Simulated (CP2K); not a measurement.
# TiPd (Pm-3m) in CP2K: further runs, part 2 of 2

CP2K 2026.2.

## (4) Single point, PBE

File tipd_scf.inp:

```
&GLOBAL
  PROJECT tipd_scf
  RUN_TYPE ENERGY_FORCE
  PRINT_LEVEL LOW
&END GLOBAL
&FORCE_EVAL
  METHOD QS
  STRESS_TENSOR ANALYTICAL
  &DFT
    BASIS_SET_FILE_NAME BASIS_MOLOPT_UCL
    POTENTIAL_FILE_NAME GTH_POTENTIALS
    &MGRID
      CUTOFF 550
      REL_CUTOFF 60
      NGRIDS 4
    &END MGRID
    &QS
      METHOD GPW
      EPS_DEFAULT 1.0E-9
    &END QS
    &KPOINTS
      SCHEME MONKHORST-PACK 8 8 8
      GAMMA_CENTERED T
      SYMMETRY T
      SYMMETRY_BACKEND SPGLIB
    &END KPOINTS
    &SCF
      SCF_GUESS ATOMIC
      EPS_SCF 1.0E-6
      MAX_SCF 100
      ADDED_MOS 16
      CHOLESKY OFF
      EPS_EIGVAL 1.0E-7
      &DIAGONALIZATION ON
        ALGORITHM STANDARD
      &END DIAGONALIZATION
      &MIXING ON
        METHOD BROYDEN_MIXING
        ALPHA 0.4
        BETA 1.5
        NBUFFER 8
      &END MIXING
      &SMEAR ON
        METHOD FERMI_DIRAC
        ELECTRONIC_TEMPERATURE 580.23
      &END SMEAR
    &END SCF
    &XC
      &XC_FUNCTIONAL PBE
      &END XC_FUNCTIONAL
    &END XC
    &PRINT
      &KPOINTS ON
      &END KPOINTS
      &MULLIKEN ON
      &END MULLIKEN
      &MO ON
        ENERGIES T
        OCCUPATION_NUMBERS T
        &EACH
          QS_SCF 0
        &END EACH
        ADD_LAST NUMERIC
      &END MO
    &END PRINT
  &END DFT
  &SUBSYS
    &CELL
      A 3.1800000000 0.0000000000 0.0000000000
      B 0.0000000000 3.1800000000 0.0000000000
      C 0.0000000000 0.0000000000 3.1800000000
      PERIODIC XYZ
    &END CELL
    &COORD
      SCALED
      Pd  0.0000000000 0.0000000000 0.0000000000
      Ti  0.5000000000 0.5000000000 0.5000000000
    &END COORD
    &KIND Pd
      BASIS_SET TZVP-MOLOPT-SR-GTH-q18
      POTENTIAL GTH-PBE-q18
    &END KIND
    &KIND Ti
      BASIS_SET TZVP-MOLOPT-SR-GTH-q12
      POTENTIAL GTH-PBE-q12
    &END KIND
    &PRINT
      &ATOMIC_COORDINATES ON
      &END ATOMIC_COORDINATES
      &CELL ON
      &END CELL
    &END PRINT
  &END SUBSYS
  &PRINT
    &FORCES ON
    &END FORCES
    &STRESS_TENSOR ON
    &END STRESS_TENSOR
  &END PRINT
&END FORCE_EVAL
```

Potentials or basis: GTH_POTENTIALS Pd GTH-PBE-q18, Ti GTH-PBE-q12; TZVP-MOLOPT-SR-GTH basis.

Started as:

```sh
OMP_NUM_THREADS=1 cp2k.psmp -i tipd_scf.inp -o tipd_scf.out
```

tipd_scf.out:

```text

 CP2K| version string:                                       CP2K version 2026.2
 CP2K| Input file name                                              tipd_scf.inp

 GLOBAL| Force Environment number                                              1
 GLOBAL| Basis set file name                                    BASIS_MOLOPT_UCL
 GLOBAL| Potential file name                                      GTH_POTENTIALS
 GLOBAL| MM Potential file name                                     MM_POTENTIAL
 GLOBAL| Coordinate file name                                      __STD_INPUT__
 GLOBAL| Method name                                                        CP2K
 GLOBAL| Project name                                                   tipd_scf
 GLOBAL| Run type                                                   ENERGY_FORCE
 GLOBAL| FFT library                                                       FFTW3
[... 6 lines left out ...]
 GLOBAL| Total number of message passing processes                             1
 GLOBAL| Number of threads for this process                                    1
 GLOBAL| CPU model name                                 Intel(R) Xeon(R) 6975P-C

 CELL| Volume [angstrom^3]:                                            32.157432
 CELL| Vector a [angstrom]:       3.180     0.000     0.000   |a| =     3.180000
 CELL| Vector b [angstrom]:       0.000     3.180     0.000   |b| =     3.180000
 CELL| Vector c [angstrom]:       0.000     0.000     3.180   |c| =     3.180000
 CELL| Angle (b,c), alpha [degree]:                                    90.000000
 CELL| Angle (a,c), beta  [degree]:                                    90.000000
 CELL| Angle (a,b), gamma [degree]:                                    90.000000
 CELL| Numerically orthorhombic:                                             YES
 CELL| Periodicity                                                           XYZ

 CELL_REF| Volume [angstrom^3]:                                        32.157432
 CELL_REF| Vector a [angstrom     3.180     0.000     0.000   |a| =     3.180000
 CELL_REF| Vector b [angstrom     0.000     3.180     0.000   |b| =     3.180000
 CELL_REF| Vector c [angstrom     0.000     0.000     3.180   |c| =     3.180000
 CELL_REF| Angle (b,c), alpha [degree]:                                90.000000
 CELL_REF| Angle (a,c), beta  [degree]:                                90.000000
 CELL_REF| Angle (a,b), gamma [degree]:                                90.000000
 CELL_REF| Numerically orthorhombic:                                         YES
 CELL_REF| Periodicity                                                       XYZ

[... 8 lines left out ...]
 TOTAL NUMBERS AND MAXIMUM NUMBERS

  Total number of            - Atomic kinds:                                   2
                             - Atoms:                                          2
                             - Shell sets:                                     2
                             - Shells:                                        21
                             - Primitive Cartesian functions:                 12
                             - Cartesian basis functions:                     81
                             - Spherical basis functions:                     69

  Maximum angular momentum of- Orbital basis functions:                        3
                             - Local part of the GTH pseudopotential:          2
                             - Non-local part of the GTH pseudopotential:      4

 MODULE QUICKSTEP: ATOMIC COORDINATES IN ANGSTROM

   Atom Kind Element         X             Y             Z       Z(eff)     Mass
      1    1 Pd   46      0.000000      0.000000      0.000000  18.0000 106.4200
      2    2 Ti   22      1.590000      1.590000      1.590000  12.0000  47.8670

 SCF PARAMETERS         Density guess:                                    ATOMIC
                        --------------------------------------------------------
[... 35 lines left out ...]
 BRILLOUIN|     1           0.01562       -0.37500       -0.37500       -0.37500
 BRILLOUIN|     2           0.04688       -0.37500       -0.37500       -0.25000
 BRILLOUIN|     3           0.04688       -0.37500       -0.37500       -0.12500
 BRILLOUIN|     4           0.02344       -0.37500       -0.37500        0.00000
 BRILLOUIN|     5           0.02344       -0.37500       -0.37500        0.50000
 BRILLOUIN|     6           0.04688       -0.37500       -0.25000       -0.25000
[... 27 lines left out ...]
 BRILLOUIN|    34           0.00586        0.00000        0.50000        0.50000
 BRILLOUIN|    35           0.00195        0.50000        0.50000        0.50000
 *******************************************************************************

 Extrapolation method: initial_guess

 Number of electrons:                                                         30
 Number of occupied orbitals:                                                 15
 Number of molecular orbitals:                                                31

 Number of orbital functions:                                                 69
 Number of independent orbital functions:                                     69

 SCF WAVEFUNCTION OPTIMIZATION

  Step     Update method      Convergence         Total energy    Change
  ------------------------------------------------------------------------------
     1 NoMix/Diag. 0.40E+00     0.95961940      -185.9734275193 -1.86E+02
     2 Broy./Diag. 0.40E+00     1.07980855      -189.5837154749 -3.61E+00
     3 Broy./Diag. 0.40E+00     0.18655578      -185.8440333106  3.74E+00
     4 Broy./Diag. 0.40E+00     0.25415217      -185.8157636565  2.83E-02
     5 Broy./Diag. 0.40E+00     0.14077972      -185.7413084385  7.45E-02
     6 Broy./Diag. 0.40E+00     0.01597527      -185.4539046399  2.87E-01
     7 Broy./Diag. 0.40E+00     0.01631872      -185.4832246920 -2.93E-02
     8 Broy./Diag. 0.40E+00     0.00059082      -185.4941641026 -1.09E-02
     9 Broy./Diag. 0.40E+00     0.00112322      -185.4913176721  2.85E-03
    10 Broy./Diag. 0.40E+00     0.00005439      -185.4917348325 -4.17E-04
    11 Broy./Diag. 0.40E+00     0.00006429      -185.4917430966 -8.26E-06
    12 Broy./Diag. 0.40E+00     0.00000343      -185.4918625320 -1.19E-04
    13 Broy./Diag. 0.40E+00     0.00000222      -185.4918751801 -1.26E-05
    14 Broy./Diag. 0.40E+00     0.00000042      -185.4918776621 -2.48E-06

  *** SCF run converged in    14 steps ***

  Electronic density on regular grids:        -30.0000000117       -0.0000000117
  Core density on regular grids:               29.9999999889       -0.0000000111
  Total charge density on r-space grids:       -0.0000000229
  Total charge density g-space grids:          -0.0000000229

  Overlap energy of the core charge distribution:               0.00000000000000
  Self energy of the core charge distribution:               -329.82276809710942
  Core Hamiltonian energy:                                     79.89595231690620
  Hartree energy:                                              84.37415376649348
  Exchange-correlation energy:                                -19.93813689366199
  Electronic entropic energy:                                  -0.00107875531843
  Fermi energy:                                                 0.48917388792061

  Total energy:                                              -185.49187766205623
  Total energy (extrapolated to T->0):                       -185.49133828439702

 MO| EIGENVALUES AND OCCUPATION NUMBERS FOR K POINT 1
 MO|
 MO|  Index      Eigenvalue [a.u.]        Eigenvalue [eV]             Occupation
 MO|      1              -2.803768             -76.294402               2.000000
 MO|      2              -1.673072             -45.526599               2.000000
 MO|      3              -1.389793             -37.818203               2.000000
 MO|      4              -1.389784             -37.817944               2.000000
 MO|      5              -1.389784             -37.817944               2.000000
 MO|      6              -0.746213             -20.305499               2.000000
[... 504 lines left out ...]
 MO|     30               1.368508              37.239003               0.000000
 MO|     31               1.408112              38.316688               0.000000
 MO| Sum:                                                              29.995986
 MO| E(Fermi):            0.489174 a.u.         13.311098 eV

 [... the levels of further k-points ...]

 !-----------------------------------------------------------------------------!
                     Mulliken Population Analysis

 #  Atom  Element  Kind  Atomic population                           Net charge
       1     Pd       1         18.678200                             -0.678200
       2     Ti       2         11.321800                              0.678200
 # Total charge                             30.000000                  0.000000

 !-----------------------------------------------------------------------------!

 ENERGY| Total FORCE_EVAL ( QS ) energy [hartree]           -185.491877626523745

 FORCES| Atomic forces [hartree/bohr]
 FORCES|   Atom     x               y               z               |f|
 FORCES|      1 -1.25620822E-08 -1.25718766E-08 -1.25437542E-08   2.17532471E-08
 FORCES|      2  2.37975630E-10  2.47773070E-10  2.19632313E-10   4.07752679E-10
 FORCES| Sum    -1.23241066E-08 -1.23241036E-08 -1.23241219E-08
 FORCES| Total atomic force                                       2.13459858E-08

 STRESS| Analytical stress tensor [bar]
 STRESS|                        x                   y                   z
 STRESS|      x       -7.50438743285E+02  -9.09857231084E-03  -9.12068570515E-03
 STRESS|      y       -9.09857231084E-03  -7.50438743054E+02  -9.12272878104E-03
 STRESS|      z       -9.12068570515E-03  -9.12272878104E-03  -7.50438744441E+02
 STRESS| 1/3 Trace                                            -7.50438743593E+02
 STRESS| Determinant                                          -4.22615812827E+08

 STRESS| Eigenvectors and eigenvalues of the analytical stress tensor [bar]
 STRESS|                        1                   2                   3
 STRESS| Eigenvalues  -7.50456971589E+02  -7.50429644649E+02  -7.50429614542E+02
 STRESS|      x           0.577159369496     -0.723435768615     -0.378850565383
 STRESS|      y           0.577197677050      0.689564072860     -0.437429115434
 STRESS|      z           0.577693607209      0.033794646175      0.815553810658
```

What came out:

| Item | Value |
| --- | --- |
| Free energy | -5047.4907 eV |
| Pressure | -0.1 GPa |
| Band gap on the k mesh | none (metal or under the smearing width) |
| Mulliken charges | Pd -0.68; Ti +0.68 e |

Levels at points of the mesh, in eV from the Fermi level:
```
           k point  band 13  band 14  band 15  band 16  band 17  band 18
(0.00, 0.00, 0.00)    -2.98    -2.98     0.47     0.47     2.12     2.12
(0.00, 0.00, 0.50)    -3.28    -2.59    -0.82    -0.51     0.38     0.38
(0.00, 0.50, 0.50)    -1.90    -0.69     0.50     0.50     0.90     2.16
(0.50, 0.50, 0.50)    -1.85    -1.65    -1.65    -1.65     2.33     2.33
```

Caveat: Mulliken charges move with the basis; the basis of atomic orbitals isn't converged, which shifts pressures, moduli and gaps.

## (5) The runs side by side

| potentials or basis | gap on the mesh (eV) | pressure (GPa) |
| --- | --- | --- |
| POTENTIAL_UZH Pd GTH-PBE-q18, Ti GTH-PBE-q12; DZVP-MOLOPT-PBE-GTH basis | none | -0.2 |
| POTENTIAL_UZH Pd GTH-PBE-q18, Ti GTH-PBE-q12; ccGRB-D basis | none | 0.1 |
| GTH_POTENTIALS Pd GTH-PBE-q18, Ti GTH-PBE-q12; TZVP-MOLOPT-SR-GTH basis | none | -0.1 |

Alike in all rows: task single point; level PBE; no spin polarisation; cell as given; k mesh 8 × 8 × 8; smearing fermi-dirac 0.05 eV.

Caveats: the basis of atomic orbitals isn't converged, which shifts pressures, moduli and gaps.

Absolute energies hang on the potentials; compare differences alone.
